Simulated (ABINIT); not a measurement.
Runs of ABINIT 10.8.3 (patched build) on Cr. It takes space group P6_3/mmc (No. 194, hexagonal). The conventional cell has a = 2.714 Å, b = 2.714 Å, c = 4.410 Å, α = 90.00°, β = 90.00°, γ = 120.00°. Cr (site symmetry -6m2) has 12 Cr at 2.71 Å as nearest neighbours. This isn't the form of Cr at room conditions, which is bcc.

| level | gap on the mesh (eV) | pressure (GPa) | moment (μB) |
| --- | --- | --- | --- |
| LDA | none | -38.1 | 0.75 |
| BLYP | none | -20.0 | 1.17 |
| RPBE | none | (a) | 2.00 |
| PBEsol | none | -32.1 | 1.51 |

Alike in all rows: task band structure; potentials or basis JTH PAW PBE v2.0; spin collinear, ferromagnetic start; cell as given; k mesh 9 × 9 × 5; cutoff (eV) 762; smearing fermi-dirac 0.05 eV.

Problem. Fill in the values left out.

Solution. (a) -20.6.

Caveats: the PAW data sets were made with another functional, which shifts forces and pressure a little; the pressure on the cell as given is tens of GPa (some runs).

A gap of «none» marks a metal or a gap under the smearing width.

Runs at the PBE level aren't shown here.

Wall-clock times with 2 atoms in the input: RPBE band structure, 3.7 min; LDA band structure, 3.8 min; PBEsol band structure, 4 min; BLYP band structure, 4.2 min. They ran on one thread of Arm Neoverse V2. Launch command: `abinit run.abi > log 2>&1`. Each time covers all that its run computed. The hosts were shared with other jobs, which can slow a run.
